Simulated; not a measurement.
# Density of states of La3Tl

```cif
data_structure
_symmetry_space_group_name_H-M 'Pm-3m'
_symmetry_Int_Tables_number 221
_cell_length_a 5.0904
_cell_length_b 5.0904
_cell_length_c 5.0904
_cell_angle_alpha 90.000
_cell_angle_beta 90.000
_cell_angle_gamma 90.000
_cell_volume 131.91
loop_
_atom_site_label
_atom_site_type_symbol
_atom_site_symmetry_multiplicity
_atom_site_Wyckoff_symbol
_atom_site_fract_x
_atom_site_fract_y
_atom_site_fract_z
_atom_site_occupancy
La1 La 3 c 0.00000 0.50000 0.50000 1
Tl1 Tl 1 a 0.00000 0.00000 0.00000 1
```

The runs use the primitive cell with vectors (5.090, 0.000, 0.000), (0.000, 5.090, 0.000), (0.000, 0.000, 5.090) Å, to which the k mesh refers.

Symmetry: Pm-3m, No. 221, cubic system. Conventional cell: a = 5.090 Å, b = 5.090 Å, c = 5.090 Å, α = 90.00°, β = 90.00°, γ = 90.00°. La (site symmetry 4/mmm) is surrounded by 8 La at 3.60 Å and 4 Tl at 3.60 Å. Around Tl (site symmetry m-3m) lie 12 La at 3.60 Å.

Structure from Materials Project entry mp-371 (possibly hypothetical), not relaxed further.

Spin–orbit coupling is left out, though it moves levels of the heavy atoms by tenths of an eV or more.

Level of theory: DFT, PBE, all-electron LAPW, scalar-relativistic.

Settings: a Γ-centred 7×7×7 k mesh, Fermi–Dirac smearing of 0.08 eV, basis error target 1 meV/atom, no spin polarisation.

States per eV and cell, averaged over 0.6 eV, from -7.0 to 1.2 eV, with energies (bin centres) from the Fermi level; empty bins are left out. The partial columns, the largest 3 alone, are projections on Löwdin-orthogonalised atomic shells (those that the program's projection atoms carry: the occupied ones and, for some elements, an empty d or f shell; other empty shells have no column), summed over atoms of an element. Weights on diffuse s and p shells depend on that basis and aren't pure angular character.

| E (eV) | total | La 5d | La 4f | Tl 6p |
| --- | --- | --- | --- | --- |
| -6.8 | 0.10 | 0.01 | 0.00 | 0.00 |
| -6.2 | 2.97 | 0.56 | 0.02 | 0.02 |
| -5.6 | 0.27 | 0.05 | 0.00 | 0.00 |
| -2.6 | 0.09 | 0.05 | 0.00 | 0.01 |
| -2.0 | 2.41 | 0.97 | 0.02 | 0.64 |
| -1.4 | 3.86 | 2.17 | 0.09 | 0.94 |
| -0.8 | 6.30 | 4.20 | 0.23 | 1.29 |
| -0.2 | 5.35 | 4.04 | 0.40 | 0.58 |
| 0.4 | 4.49 | 3.10 | 0.75 | 0.31 |
| 1.0 | 7.73 | 4.10 | 2.82 | 0.41 |

**Question.** Which of the resolved shells contributes most within 0.3 eV of the Fermi level?

**Answer.** La 5d, with 74 % of all states there; Tl 6p follows with 10 %.

**Question.** Where is the centre of the filled La 5d states between -14 eV and the top of the filled states?

**Answer.** -1.32 eV from the Fermi level.

Timing: the run behind this (4 atoms in its input) needed 45 s (wall time) on one thread (processor not recorded). The program was a development build.
